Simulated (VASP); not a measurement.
# C in VASP: further runs, part 2 of 2

VASP 6.6.1.

## 4. Relaxation of cell and atoms, LDA

This run uses another cell than the first one, of 22.29 Å³/atom, 0.985 times its volume.

Contents of INCAR:

```
SYSTEM = C
  PREC = Accurate
  ENCUT = 600
  EDIFF = 1E-7
  ISMEAR = 0
  SIGMA = 0.03
  LREAL = .False.
  LASPH = .True.
  NELM = 80
  ALGO = Normal
  ISIF = 3
  LWAVE = .False.
  LCHARG = .False.
  IBRION = 2
  NSW = 90
  EDIFFG = -0.005
  LATTICE_CONSTRAINTS = .TRUE. .TRUE. .FALSE.
  KPAR = 2
```

Contents of KPOINTS:

```
Automatic mesh
0
Gamma
  15 15 1
  0 0 0
```

Contents of POSCAR:

```
C                                       
1.0
    2.4462574630     -0.0000000000      0.0000000000
   -1.2231287315      2.1185211075      0.0000000000
    0.0000000000      0.0000000000     25.8030730000
  C             
     6
Direct
     0.0000000000000000    0.0000000000000000    0.3709572854295708
     0.6666666699999979    0.3333333400000029    0.3709335139973392
     0.0000000000000000    0.0000000000000000    0.5000000000000000
     0.3333333300000021    0.6666666599999971    0.5000000000000000
     0.0000000000000000    0.0000000000000000    0.6290427145704290
     0.6666666699999979    0.3333333400000029    0.6290664860026605
```

Launch:

```
cat potpaw_LDA.64/C/POTCAR > POTCAR
mpirun -np 2 vasp_std > vasp.out
```

Wall time 40 s (2 MPI ranks of Intel Xeon Platinum 8559C (Emerald Rapids), shared host); peak memory 0.22 GiB.

Results (log left out):

```
Free energy            : -60.6397 eV
Band gap on the k mesh : 0.00 eV, direct
```

Forces in eV/Å, atoms in the order of the input:
```
C    0.000  0.000  0.001
C    0.000  0.000  0.003
C    0.000  0.000  0.000
C    0.000  0.000  0.000
C    0.000  0.000 -0.001
C    0.000  0.000 -0.003
```

Final structure:
```
C
1.0
     2.44626    0.00000    0.00000
    -1.22313    2.11852    0.00000
     0.00000    0.00000   25.80307
C
6
Direct
  0.00000 0.00000 0.37096
  0.66667 0.33333 0.37093
  0.00000 0.00000 0.50000
  0.33333 0.66667 0.50000
  0.00000 0.00000 0.62904
  0.66667 0.33333 0.62907
```

Levels at points of the mesh, in eV from the valence-band top:
```csv
k point,band 8,band 9,band 10,band 11,band 12,band 13,band 14,band 15,band 16
"(0.00, 0.00, 0.00)",-3.00,-3.00,-3.00,-2.97,-2.97,3.52,3.82,4.65,5.37
```

Caveat: the relaxation stopped at its first step, so nothing moved.

## 5. Relaxation of cell and atoms, PBE+D3(BJ)

This run uses another cell than the first one, of 22.67 Å³/atom, 1.002 times its volume.

Contents of INCAR:

```
  PREC = Accurate
  ENCUT = 600
  EDIFF = 1E-6
  ISMEAR = 0
  SIGMA = 0.03
  LREAL = F
  LASPH = T
  NELM = 80
  ALGO = Normal
  ISIF = 3
  LWAVE = F
  LCHARG = F
  GGA = PE
  IVDW = 12
  IBRION = 2
  NSW = 90
  EDIFFG = -0.01
  LATTICE_CONSTRAINTS = .TRUE. .TRUE. .FALSE.
  KPAR = 4
```

Contents of KPOINTS:

```
regular mesh
0
Gamma
  15 15 1
```

Contents of POSCAR:

```
C
1.0
    2.4672912600      0.0000000000      0.0000000000
   -1.2336456300      2.1367369100      0.0000000000
    0.0000000000      0.0000000000     25.8030730000
C
6
Direct
    0.0000000000      0.0000000000      0.3487956600
    0.6666666700      0.3333333400      0.3487956600
    0.0000000000      0.0000000000      0.5000000000
    0.3333333300      0.6666666600      0.5000000000
    0.0000000000      0.0000000000      0.6512043400
    0.6666666700      0.3333333400      0.6512043400
```

Potentials or basis: VASP PAW PBE potentials, release 64 (C).

Launch:

```
cat potpaw_PBE.64/C/POTCAR > POTCAR
mpirun -np 4 vasp_std > vasp.out
```

Wall time 6.1 min (4 MPI ranks of Intel Xeon Platinum 8488C (Sapphire Rapids), shared host); peak memory 0.31 GiB.

Results (log left out):

```
Free energy                            : -56.0967 eV
Relaxed volume                         : 22.64 Å³/atom
Relaxed cell                           : a = 2.466 Å, b = 2.466 Å, c = 25.803 Å, α = 90.00°, β = 90.00°, γ = 120.00°
Space group after relaxing (to 0.05 Å) : P-6m2 (No. 187)
Energy gained by relaxing              : 7.1 meV/atom
Ionic steps                            : 26
Largest force after relaxing           : 0.010 eV/Å
Band gap on the k mesh                 : 0.00 eV, direct
Dispersion energy per atom             : -0.131 eV
```

Forces on the atoms (eV/Å):
```
C    0.000  0.000 -0.010
C    0.000  0.000  0.000
C    0.000  0.000  0.000
C    0.000  0.000  0.000
C    0.000  0.000  0.010
C    0.000  0.000  0.000
```

Step by step:
| step | energy change (eV) | largest force (eV/Å) | pressure (GPa) | volume (Å³) |
| --- | --- | --- | --- | --- |
| 1 | 0.0000 | 0.0314 | -0.41 | 136.03 |
| 2 | 0.0005 | 0.0304 | 0.23 | 135.52 |
| 3 | -0.0002 | 0.0311 | -0.19 | 135.85 |
| 4 | -0.0004 | 0.0296 | -0.18 | 135.85 |
| 5 | -0.0009 | 0.0360 | -0.17 | 135.84 |
| 6 | -0.0019 | 0.0486 | -0.15 | 135.82 |
| 7 | -0.0039 | 0.0730 | -0.10 | 135.78 |
| 8 | -0.0076 | 0.1225 | 0.00 | 135.70 |
| 9 | -0.0137 | 0.2202 | 0.20 | 135.55 |
| 10 | -0.0198 | 0.4120 | 0.61 | 135.23 |
| 11 | -0.0199 | 0.4117 | 0.61 | 135.23 |
| 12 | -0.0200 | 0.4112 | 0.60 | 135.24 |
| 13 | -0.0202 | 0.4103 | 0.60 | 135.24 |
| 14 | -0.0206 | 0.4092 | 0.58 | 135.26 |
| 15 | -0.0215 | 0.4065 | 0.55 | 135.28 |
| 16 | -0.0231 | 0.4014 | 0.49 | 135.33 |
| 17 | -0.0262 | 0.3905 | 0.38 | 135.43 |
| 18 | -0.0313 | 0.3677 | 0.15 | 135.63 |
| 19 | -0.0366 | 0.3177 | -0.28 | 136.02 |
| 20 | -0.0367 | 0.3104 | -0.36 | 136.10 |
| 21 | -0.0390 | 0.2473 | -0.24 | 136.00 |
| 22 | -0.0422 | 0.0857 | 0.07 | 135.76 |
| 23 | -0.0424 | 0.0353 | 0.16 | 135.69 |
| 24 | -0.0425 | 0.0212 | 0.04 | 135.79 |
| 25 | -0.0426 | 0.0131 | -0.03 | 135.85 |
| 26 | -0.0426 | 0.0098 | -0.03 | 135.84 |

Final structure:
```
C
1.0
     2.46556    0.00000    0.00000
    -1.23278    2.13524    0.00000
     0.00000    0.00000   25.80307
C
6
Cartesian
  0.0000 0.0000 9.5394
  1.2328 0.7117 9.5386
  0.0000 0.0000 12.9015
  0.0000 1.4235 12.9015
  0.0000 0.0000 16.2637
  1.2328 0.7117 16.2645
```

Levels at points of the mesh, in eV from the valence-band top:
```
           k point  band 9  band 10  band 11  band 12  band 13  band 14  band 15  band 16
(0.00, 0.00, 0.00)   -3.02    -3.02    -3.00    -3.00     3.53     3.71     4.48     5.26
```

## 6. The runs side by side

| level | potentials or basis | gap on the mesh (eV) |
| --- | --- | --- |
| rev-vdW-DF2 | VASP PAW PBE potentials, release 64 (C) | 0.01 |
| LDA | VASP PAW LDA potentials, release 64 (C) | 0.00 |
| PBE+D3(BJ) | VASP PAW PBE potentials, release 64 (C) | 0.00 |

Alike in all rows: task relaxation of cell and atoms; no spin polarisation; cell relaxed; k mesh 15 × 15 × 1; cutoff (eV) 600; smearing gaussian 0.03 eV.

Caveats: the relaxation stopped at its first step, so nothing moved (some runs); the PAW data sets were made with another functional, which shifts forces and pressure a little (some runs).

Total energies depend on the potentials used, so only differences within one code and one set of settings carry meaning.
